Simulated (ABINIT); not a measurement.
# TaF3 (Pm-3m) in ABINIT: settings compared, part 3 of 3

ABINIT 10.8.3 (patched build). The steps go on from the part before.

## 4. Single point, PBEsol

run.abi reads:

```
# Pseudopotentials
pp_dirpath "./"
pseudos "Ta.upf, F.upf"

# Structure
acell 7.3721995574 7.3721995574 7.3721995574
rprim
     1.0000000000     0.0000000000     0.0000000000
     0.0000000000     1.0000000000     0.0000000000
     0.0000000000     0.0000000000     1.0000000000
ntypat 2
znucl 73 9
natom 4
typat 1 2 2 2
xred
     0.0000000000     0.0000000000     0.0000000000
     0.0000000000     0.0000000000     0.5000000000
     0.0000000000     0.5000000000     0.0000000000
     0.5000000000     0.0000000000     0.0000000000

# Plane-wave basis
ecut 36.0

# k points
kptopt 1
ngkpt 5 5 5
nshiftk 1
shiftk 0.0 0.0 0.0

# Exchange and correlation
ixc -116133

# Bands and occupations
nband 21
occopt 3
tsmear 0.05 eV

# SCF cycle
nstep 100
tolvrs 1.0e-10

# Output
iomode 3
prtwf 0
prtden 0
prteig 0
prtebands 0
enunit 2
prtvol 2
```

Potentials or basis: PseudoDojo NC SR PBEsol v0.4.1 standard.

Launch:

```sh
> abinit run.abi > log 2>&1
```

run.abo:

```text
.Version 10.8.3 of ABINIT
 Symmetries : space group Pm -3 m (#221); Bravais cP (primitive cubic)
================================================================================
 Values of the parameters that define the memory need of the present run
     intxc =       0    ionmov =       0      iscf =       7    lmnmax =       8
     lnmax =       8     mgfft =      40  mpssoang =       4    mqgrid =    3001
     natom =       4  nloc_mem =       1    nspden =       1   nspinor =       1
    nsppol =       1      nsym =      48    n1xccc =    2501    ntypat =       2
    occopt =       3   xclevel =       2
       mpw =        4154          nfft =       64000          nkpt =          10
================================================================================
================================================================================

--------------------------------------------------------------------------------
------------- Echo of variables that govern the present computation ------------
--------------------------------------------------------------------------------
 -outvars: echo values of preprocessed input variables --------
            acell      7.3721995574E+00  7.3721995574E+00  7.3721995574E+00 Bohr
              amu      1.80947900E+02  1.89984032E+01
             ecut      3.60000000E+01 Hartree
           enunit           2
              ixc     -116133
         kptrlatt        5    0    0      0    5    0      0    0    5
          kptrlen      3.68609978E+01
            natom           4
            nband          21
            ngfft          40      40      40
             nkpt          10
            nstep         100
             nsym          48
           ntypat           2
           occopt           3
           prtden           0
        prtebands           0
           prteig           0
           prtvol           2
            prtwf           0
          spgroup         221
           tolvrs      1.00000000E-10
           tsmear      1.83746611E-03 Hartree
            typat      1  2  2  2
           xangst      0.0000000000E+00  0.0000000000E+00  0.0000000000E+00
                       0.0000000000E+00  0.0000000000E+00  1.9505999987E+00
                       0.0000000000E+00  1.9505999987E+00  0.0000000000E+00
                       1.9505999987E+00  0.0000000000E+00  0.0000000000E+00
            xcart      0.0000000000E+00  0.0000000000E+00  0.0000000000E+00
                       0.0000000000E+00  0.0000000000E+00  3.6860997787E+00
                       0.0000000000E+00  3.6860997787E+00  0.0000000000E+00
                       3.6860997787E+00  0.0000000000E+00  0.0000000000E+00
             xred      0.0000000000E+00  0.0000000000E+00  0.0000000000E+00
                       0.0000000000E+00  0.0000000000E+00  5.0000000000E-01
                       0.0000000000E+00  5.0000000000E-01  0.0000000000E+00
                       5.0000000000E-01  0.0000000000E+00  0.0000000000E+00
            znucl       73.00000    9.00000

================================================================================

 chkinp: Checking input parameters for consistency.

================================================================================
== DATASET  1 ==================================================================

--- !DatasetInfo
iteration_state: {dtset: 1, }
[... 244 lines left out ...]
   2.00000    2.00000    2.00000    2.00000    2.00000    2.00000    2.00000    2.00000
   2.00000    2.00000    2.00000    2.00000    2.00000    2.00000    2.00000    2.00000
   0.00000    0.00000    0.00000    0.00000    0.00000
 kpt#  10, nband= 21, wtk=  0.06400, kpt=  0.4000  0.4000  0.4000 (reduced coord)
  -2.29711   -1.09079   -1.09076   -1.09076   -0.73395   -0.73272   -0.73272   -0.17797
  -0.17797   -0.17681   -0.13354   -0.13220   -0.13220   -0.03967   -0.03967   -0.03846
   0.33333    0.33584    0.33584    0.42355    0.49662
      occupation numbers for kpt#  10
   2.00000    2.00000    2.00000    2.00000    2.00000    2.00000    2.00000    2.00000
   2.00000    2.00000    2.00000    2.00000    2.00000    2.00000    2.00000    2.00000
   0.00000    0.00000    0.00000    0.00000    0.00000
 Fermi (or HOMO) energy (eV) =   7.54695   Average Vxc (eV)=  -9.34568
 Eigenvalues (   eV  ) for nkpt=  10  k points:
 kpt#   1, nband= 21, wtk=  0.00800, kpt=  0.0000  0.0000  0.0000 (reduced coord)
 -62.51203  -29.35237  -29.35237  -29.35237  -21.29839  -20.98214  -20.98214   -2.58189
  -2.58189   -2.58189   -1.64675   -1.64675   -1.64675   -1.62541   -1.62541   -1.62541
   6.37162    6.37162    6.37162    7.14166   10.23140
 kpt#   2, nband= 21, wtk=  0.04800, kpt=  0.2000  0.0000  0.0000 (reduced coord)
 -62.51148  -29.48917  -29.35026  -29.35026  -21.21741  -20.97980  -20.64182   -3.37278
  -2.56474   -2.56474   -2.04803   -1.87914   -1.87914   -1.69468   -1.62908   -1.62908
   6.40186    6.92639    6.92639    7.71612   10.27655
 kpt#   3, nband= 21, wtk=  0.04800, kpt=  0.4000  0.0000  0.0000 (reduced coord)
 -62.51058  -29.69386  -29.34684  -29.34684  -21.18713  -20.97602  -19.95964   -4.86197
  -2.49673   -2.49673   -2.29390   -2.26861   -2.26861   -1.77137   -1.62382   -1.62382
   6.45164    7.83618    7.83618    9.08190   10.35366
 kpt#   4, nband= 21, wtk=  0.09600, kpt=  0.2000  0.2000  0.0000 (reduced coord)
 -62.51092  -29.48778  -29.48612  -29.34815  -21.12127  -20.69915  -20.59532   -3.36234
  -3.36128   -2.60598   -2.54955   -1.94015   -1.91104   -1.84935   -1.80015   -1.48873
   6.93611    6.97796    7.41574    8.26809   10.74276
 kpt#   5, nband= 21, wtk=  0.19200, kpt=  0.4000  0.2000  0.0000 (reduced coord)
[... 8 lines left out ...]
 -62.51037  -29.48638  -29.48391  -29.48391  -20.80665  -20.59304  -20.59304   -3.35256
  -3.35256   -3.34848   -2.66591   -2.53426   -2.53426   -1.58427   -1.58427   -1.42523
   7.39440    7.47634    7.47634    8.80889   11.80775
 kpt#   8, nband= 21, wtk=  0.19200, kpt=  0.4000  0.2000  0.2000 (reduced coord)
 -62.50947  -29.68912  -29.48195  -29.48033  -20.73316  -20.58935  -19.95489   -4.85081
  -3.31965   -3.31670   -3.14779   -3.00707   -2.55894   -1.53479   -1.52003   -1.33376
   7.50233    8.25977    8.32453   10.07219   11.85240
 kpt#   9, nband= 21, wtk=  0.19200, kpt=  0.4000  0.4000  0.2000 (reduced coord)
 -62.50857  -29.68557  -29.68501  -29.47757  -20.65857  -19.96215  -19.94203   -4.84902
  -4.83363   -3.64489   -3.28587   -3.05246   -3.04844   -1.43223   -1.42515   -1.06573
   8.34604    8.37254    8.98945   11.19089   12.29706
 kpt#  10, nband= 21, wtk=  0.06400, kpt=  0.4000  0.4000  0.4000 (reduced coord)
 -62.50767  -29.68203  -29.68121  -29.68121  -19.97188  -19.93844  -19.93844   -4.84274
  -4.84274   -4.81125   -3.63387   -3.59725   -3.59725   -1.07948   -1.07948   -1.04666
   9.07026    9.13866    9.13866   11.52526   13.51382
 Total charge density [el/Bohr^3]
)     Maximum=    1.4573E+00  at reduced coord.    0.5250    0.9500    0.9750
)Next maximum=    1.4573E+00  at reduced coord.    0.4750    0.9500    0.9750
)     Minimum=    2.1658E-04  at reduced coord.    0.5000    0.5000    0.5000
)Next minimum=    2.2001E-04  at reduced coord.    0.5000    0.5000    0.4750
   Integrated=    3.4000E+01

--- !EnergyTerms
iteration_state     : {dtset: 1, }
comment             : Components of total free energy in Hartree
kinetic             :  6.62414178449977E+01
hartree             :  4.67727339695226E+01
xc                  : -3.10842172351932E+01
Ewald energy        : -7.59764005006213E+01
psp_core            :  3.08901010350419E+00
local_psp           : -1.44454187442342E+02
non_local_psp       : -3.42373644686435E+00
internal            : -1.38835379706997E+02
'-kT*entropy'       : -8.32677663093964E-04
total_energy        : -1.38836212384660E+02
total_energy_eV     : -3.77792580012803E+03
band_energy         : -1.68681046240016E+01
...

 Cartesian components of stress tensor (hartree/bohr^3)
  sigma(1 1)= -6.10083828E-04  sigma(3 2)=  0.00000000E+00
  sigma(2 2)= -6.10083828E-04  sigma(3 1)=  0.00000000E+00
  sigma(3 3)= -6.10083828E-04  sigma(2 1)=  0.00000000E+00

-Cartesian components of stress tensor (GPa)         [Pressure=  1.7949E+01 GPa]
- sigma(1 1)= -1.79492859E+01  sigma(3 2)=  0.00000000E+00
- sigma(2 2)= -1.79492859E+01  sigma(3 1)=  0.00000000E+00
- sigma(3 3)= -1.79492859E+01  sigma(2 1)=  0.00000000E+00

== END DATASET(S) ==============================================================
================================================================================

 -outvars: echo values of variables after computation  --------
            acell      7.3721995574E+00  7.3721995574E+00  7.3721995574E+00 Bohr
           etotal     -1.3883621238E+02
            fcart     -0.0000000000E+00 -0.0000000000E+00 -0.0000000000E+00
                      -0.0000000000E+00 -0.0000000000E+00 -0.0000000000E+00
                      -0.0000000000E+00 -0.0000000000E+00 -0.0000000000E+00
                      -0.0000000000E+00 -0.0000000000E+00 -0.0000000000E+00
           strten     -6.1008382759E-04 -6.1008382759E-04 -6.1008382759E-04
                       0.0000000000E+00  0.0000000000E+00  0.0000000000E+00
           xangst      0.0000000000E+00  0.0000000000E+00  0.0000000000E+00
                       0.0000000000E+00  0.0000000000E+00  1.9505999987E+00
                       0.0000000000E+00  1.9505999987E+00  0.0000000000E+00
                       1.9505999987E+00  0.0000000000E+00  0.0000000000E+00
             xred      0.0000000000E+00  0.0000000000E+00  0.0000000000E+00
                       0.0000000000E+00  0.0000000000E+00  5.0000000000E-01
                       0.0000000000E+00  5.0000000000E-01  0.0000000000E+00
                       5.0000000000E-01  0.0000000000E+00  0.0000000000E+00
 Calculation completed.
```

Results:

```yaml
Free_energy: -3777.9258 eV
Pressure: 17.9 GPa
Band_gap_on_the_k_mesh: none (metal or under the smearing width)
Valence_electrons_inside_the_program's_atomic_spheres: Ta 9.43; F 7.23
```

Caveat: the cutoff is short for stress, so the pressure is rough; so large a pressure means that the cell lies far from this level's equilibrium, or that cutoff or potentials fall short. The run has no spin-orbit coupling, so splittings on Ta are missing.

## 5. Single point, LDA

Changes to run.abi since step 4:

```diff
@@ -21,3 +21,3 @@
 # Plane-wave basis
-ecut 36.0
+ecut 952.398519 eV
 
@@ -30,3 +30,3 @@
 # Exchange and correlation
-ixc -116133
+ixc 7
 
@@ -48,2 +48 @@
 enunit 2
-prtvol 2
```

Potentials or basis: PseudoDojo NC SR LDA v0.4.1 standard.

Launch:

```sh
> abinit run.abi > log 2>&1
```

Results (log left out):

| Property | Result |
| --- | --- |
| Free energy | -3782.0409 eV |
| Band gap on the k mesh | none (metal or under the smearing width) |
| Valence electrons inside the program's atomic spheres | Ta 9.41; F 7.22 |

Levels at points of the mesh, in eV from the Fermi level:
```
           k point  band 13  band 14  band 15  band 16  band 17  band 18  band 19  band 20  band 21
(0.00, 0.00, 0.00)    -9.09    -9.09    -9.09    -9.09    -1.17    -1.17    -1.17    -0.57     2.69
```

Caveat: the cutoff is too short for stress, so the log's stress isn't used. The run has no spin-orbit coupling, so splittings on Ta are missing.

## 6. Single point, PBE (atoms moved at random)

run.abi reads:

```
pp_dirpath "./"
pseudos "Ta.upf, F.upf"

acell 3*1.0
rprim
     7.3721995574     0.0000000000     0.0000000000
     0.0000000000     7.3721995574     0.0000000000
     0.0000000000     0.0000000000     7.3721995574
ntypat 2
znucl 73 9
natom 4
typat 1 2 2 2
xcart
    -0.0855175149    -0.0525932716    -0.0109034831
    -0.0136164526    -0.0798851544     3.7330238289
    -0.0290022331     3.7358252647     0.0670722716
     3.6228094455    -0.1118436395     0.0568396586
chkprim 0
chksymtnons 0
tolsym 1.0e-6

ecut 42.0

kptopt 1
ngkpt 5 5 5
nshiftk 1
shiftk 0.0 0.0 0.0

ixc 11

nband 21
occopt 3
tsmear 0.05 eV

nstep 100
tolvrs 1.0e-10

iomode 3
prtwf 0
prtden 0
prteig 0
prtebands 0
enunit 2
```

Potentials or basis: PseudoDojo NC SR PBE v0.5 standard.

Launch:

```sh
> abinit run.abi > log 2>&1
```

Results (log left out):

```yaml
Free_energy: -3786.0760 eV
Pressure: 25.2 GPa
Largest_force: 2.239 eV/Å
Band_gap_on_the_k_mesh: none (metal or under the smearing width)
Valence_electrons_inside_the_program's_atomic_spheres: Ta 9.42; F 7.24
```

Forces on the atoms (eV/Å):
```
Ta   0.588  1.751  1.265
F   -0.114  0.072 -1.047
F   -0.090 -1.943 -0.114
F   -0.384  0.120 -0.104
```

Stress tensor (GPa, compression positive):
```
24.72 -0.06 -0.21
-0.06 25.81 -0.14
-0.21 -0.14 25.06
```

Levels at points of the mesh, in eV from the Fermi level:
```tsv
k point	band 13	band 14	band 15	band 16	band 17	band 18	band 19	band 20	band 21
(0.00, 0.00, 0.00)	-9.28	-9.26	-9.25	-9.25	-1.14	-1.13	-1.12	-0.48	2.71
```

The run has no spin-orbit coupling, so splittings on Ta are missing.

## 7. Summary

| task | level | potentials or basis | cell | cutoff (eV) | cell freedom (optcell) | optimiser (ionmov) | cutoff smearing ecutsm (Ha) | force stop (Ha/bohr) | gap on the mesh (eV) | pressure (GPa) |
| --- | --- | --- | --- | --- | --- | --- | --- | --- | --- | --- |
| relaxation of cell and atoms | PBEsol | PseudoDojo NC SR PBEsol v0.4.1 standard | relaxed | 1143 | 2 | 2 | 0.5 | 2e-05 | none | 0.0 |
| single point | PBEsol | PseudoDojo NC SR PBEsol v0.4.1 standard | cell relaxed | 1143 | - | - | - | - | none | 0.0 |
| single point | PBEsol | PseudoDojo NC SR PBEsol v0.4.1 standard | as given | 980 | - | - | - | - | none | 17.9 |
| single point | LDA | PseudoDojo NC SR LDA v0.4.1 standard | as given | 952 | - | - | - | - | none | - |
| single point | PBE | PseudoDojo NC SR PBE v0.5 standard | atoms moved at random | 1143 | - | - | - | - | none | 25.2 |

Alike in all rows: no spin polarisation; k mesh 5 × 5 × 5; smearing fermi-dirac 0.05 eV.

Caveats: the cutoff is short for stress, so the pressure is rough (some runs); so large a pressure means that the cell lies far from this level's equilibrium, or that cutoff or potentials fall short (some runs).

Absolute energies hang on the potentials; compare differences alone.
